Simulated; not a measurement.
TiGa3:

```
Ga Ti
1.0
    -1.89750    1.89750    4.37400
     1.89750   -1.89750    4.37400
     1.89750    1.89750   -4.37400
Ga Ti
3 1
Cartesian
  1.8975 0.0000 2.1870
  0.0000 1.8975 2.1870
  0.0000 0.0000 4.3740
  0.0000 0.0000 0.0000
```

```yaml
Program: an electronic-structure code
Task: single point
Functional: PBE
Potentials_or_basis: built-in PAW
Cutoff: "420 eV (not typed: the program's choice for these potentials)"
k_mesh: 10 × 10 × 10
Occupations: fermi-dirac, width 0.05 eV
Spin: no spin polarisation
```

On this cell: pressure 1.2 GPa; largest force under 0.003 eV/Å; band gap on the k mesh none (metal or under the smearing width).

The same run follows on a disturbed copy (atoms moved at random, drawn with an rms of 0.05 Å):

```
CELL_PARAMETERS angstrom
-1.89750 1.89750 4.37400
1.89750 -1.89750 4.37400
1.89750 1.89750 -4.37400
ATOMIC_POSITIONS crystal
Ga 0.24583 0.74206 0.49535
Ga 0.74696 0.25143 0.50533
Ga 0.48151 0.49683 0.98610
Ti 0.00538 0.99461 0.99697
```

Problem. What changes?

Solution. The energy (extrapolated to zero smearing) moves by +7.3 meV/atom; pressure 1.4 GPa; largest force 0.584 eV/Å; band gap on the k mesh none (metal or under the smearing width).

Forces in eV/Å, atoms in the order of the input:
```
Ga   0.132 -0.004  0.160
Ga  -0.176 -0.030  0.136
Ga  -0.189  0.510 -0.049
Ti   0.233 -0.475 -0.246
```

Stress tensor (GPa, compression positive):
```
 1.18 -0.13 -0.24
-0.13  1.10  0.00
-0.24  0.00  1.84
```

Run times: of two timed runs behind this (PBE single point; inputs of 4 atoms), the shorter took 5.9 s of wall time and the longer 44 s, on 2 threads of Intel Xeon Platinum 8259CL (Skylake/Cascade Lake). Launch command: `dft run input.yaml --threads 2 --pin off --max-ram 5120MiB --backend cpu --events-out ev --progress --plain --runs-dir out`. The hosts were shared, so the times are rough. The program was a development build.
